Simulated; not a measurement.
The system is In2Au.

```
CELL_PARAMETERS angstrom
0.00000 3.25100 3.25100
3.25100 0.00000 3.25100
3.25100 3.25100 0.00000
ATOMIC_POSITIONS crystal
Au 0.00000 0.00000 0.00000
In 0.75000 0.75000 0.75000
In 0.25000 0.25000 0.25000
```

Base run:

| Property | Result |
| --- | --- |
| Program | unnamed code |
| Functional | PBEsol |
| Potentials or basis | all-electron LAPW, inner shells corrected to Dirac's equation |
| Cutoff | 240 eV |
| Density cutoff | 960 eV |
| Basis error allowed | 0.002 eV/atom |
| k mesh | 7 × 7 × 7 |
| Occupations | fermi-dirac, width 0.05 eV |
| Spin | no spin polarisation |

Its results: pressure 1.5 GPa.

After a change of settings the same cell gave: pressure 8.7 GPa. Which change was it?
A. potentials or basis from all-electron LAPW, inner shells corrected to Dirac's equation to all-electron LAPW, scalar-relativistic; basis error allowed from 0.002 eV/atom to 0.001 eV/atom
B. potentials or basis from all-electron LAPW, inner shells corrected to Dirac's equation to all-electron LAPW, non-relativistic
C. potentials or basis from all-electron LAPW, inner shells corrected to Dirac's equation to all-electron PAW datasets made for the crystal
D. potentials or basis from all-electron LAPW, inner shells corrected to Dirac's equation to all-electron LAPW, scalar-relativistic

B.

Caveats: relativity is left out, which matters for the heavier elements (some runs).

Not every run made on this cell is shown here.

Run times: 7 timed runs behind this (inputs of 3 atoms) took 11 to 20 s of wall time each (median 19 s), on 2 threads of various Arm Neoverse and Intel Xeon processors. For example: PBEsol single point, 11 s; PBEsol band structure (5 runs), 11 to 20 s each. The times give a sense of scale, and aren't a controlled comparison. The hosts were shared, so the times are rough. The program was a development build.
